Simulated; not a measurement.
LaSi3Ir:

```
Ir La Si
1.0
    -2.13900    2.13900    4.91500
     2.13900   -2.13900    4.91500
     2.13900    2.13900   -4.91500
Ir La Si
1 1 3
Cartesian
  0.0000 0.0000 6.4416
  0.0000 0.0000 0.0000
  0.0000 0.0000 4.0421
  2.1390 0.0000 2.5705
  0.0000 2.1390 2.5705
```

```yaml
Program: an electronic-structure code
Task: relaxation of cell and atoms
Functional: RPBE
Potentials_or_basis: built-in PAW
Cutoff: "420 eV (not typed: the program's choice for these potentials)"
k_mesh: 9 × 9 × 9
Occupations: fermi-dirac, width 0.05 eV
Spin: no spin polarisation
```

At the start: volume 17.99 Å³/atom.

Problem. How do energy, volume and symmetry change on relaxing?

Solution. It ends after 6 steps and the volume is 18.58 Å³/atom (+3.3 %); space group I4mm (No. 107, to 0.05 Å).

The path:
```csv
step,energy change (eV),largest force (eV/Å),volume (Å³)
1,0.0000,0.4354,89.95
2,-0.0390,0.1580,93.83
3,-0.0439,0.0544,93.00
4,-0.0443,0.0299,92.88
5,-0.0444,0.0045,92.92
6,-0.0449,0.0044,92.92
```

Final structure:
```
Ir La Si
1.0
    -2.16105    2.16105    4.97408
     2.16105   -2.16105    4.97408
     2.16105    2.16105   -4.97408
Ir La Si
1 1 3
Direct
  0.65428 0.65428 0.00000
  0.99854 0.99854 0.00000
  0.41239 0.41239 0.00000
  0.26214 0.76214 0.50000
  0.76214 0.26214 0.50000
```

Caveat: the plane-wave basis is chosen anew once the cell has moved, so the energies of steps on either side of that aren't comparable; the PAW data sets come from PBE, with cores solved anew for the run's functional, which leaves a small shift of forces and pressure.

Run time: the RPBE cell relaxation behind this (5 atoms in its input) took 36 s (wall time) on 2 threads of Intel Xeon 6975P-C (Granite Rapids), with a peak memory of 0.56 GiB. Launch command: `dft run input.yaml --threads 2 --pin off --max-ram 5632MiB --backend cpu --events-out ev --progress --plain --runs-dir out`. The host was shared, and the program was a development build.
